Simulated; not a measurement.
# CuO (Tenorite) under changes of volume

One of the cells (10.135 Å³/atom); the others are scaled copies at fixed shape and fractional positions:

```xyz
4
Lattice="2.3418 -1.7113 0.0000 2.3418 1.7113 0.0000 -0.8500 0.0000 5.0579" Properties=species:S:1:pos:R:3 pbc="T T T"
Cu    0.7459   -0.8557    2.5289
Cu    1.1709    0.8557    0.0000
O     1.7043    0.2793    3.7934
O     2.1293   -0.2793    1.2645
```

```yaml
Program: an electronic-structure code
Functional: PBE
Potentials_or_basis: SPMS NC
Cutoff: "1034 eV (not typed: the program's choice for these potentials)"
k_mesh: 10 × 10 × 5
Occupations: fermi-dirac, width 0.05 eV
Spin: no spin polarisation
```

```csv
volume (Å³/atom),energy over the lowest point (meV/atom),pressure (GPa),largest force (eV/Å)
9.527,53.85,19.7,0.046
9.730,?,?,?
9.932,16.59,10.2,0.197
10.135,6.38,6.1,0.263
10.338,1.02,2.5,0.323
10.540,0.00,-0.8,0.378
10.743,2.85,-3.7,0.429
```

Question: What does the run at 9.730 Å³/atom give?

Answer: Energy over the lowest point 32.20 meV/atom; pressure 14.7 GPa; largest force 0.125 eV/Å.

Worked out: A Birch-Murnaghan fit of order 3 (a polynomial in V^(-2/3)) to the other rows has its minimum at 10.49 Å³/atom with B0 = V·E''(V) = 163 GPa and B' = 4.8 at fixed shape and positions, which overstates the stiffness. It gives 32.15 meV/atom at 9.730 Å³/atom, against the run's 32.20, and -dE/dV = 14.6 GPa, against 14.7.

Energies are extrapolated to zero smearing.

Caveats: the run has no spin polarisation.

Run times: 7 timed runs behind this (PBE single point; inputs of 4 atoms) took 33 to 54 s of wall time each (median 36 s), on 2 threads of Intel Xeon at 2.5 GHz (Skylake/Cascade Lake). Launch command: `dft run input.yaml --threads 2 --pin off --max-ram 5120MiB --backend cpu --events-out ev --progress --plain --runs-dir out`. The hosts were shared, so the times are rough. The program was a development build.
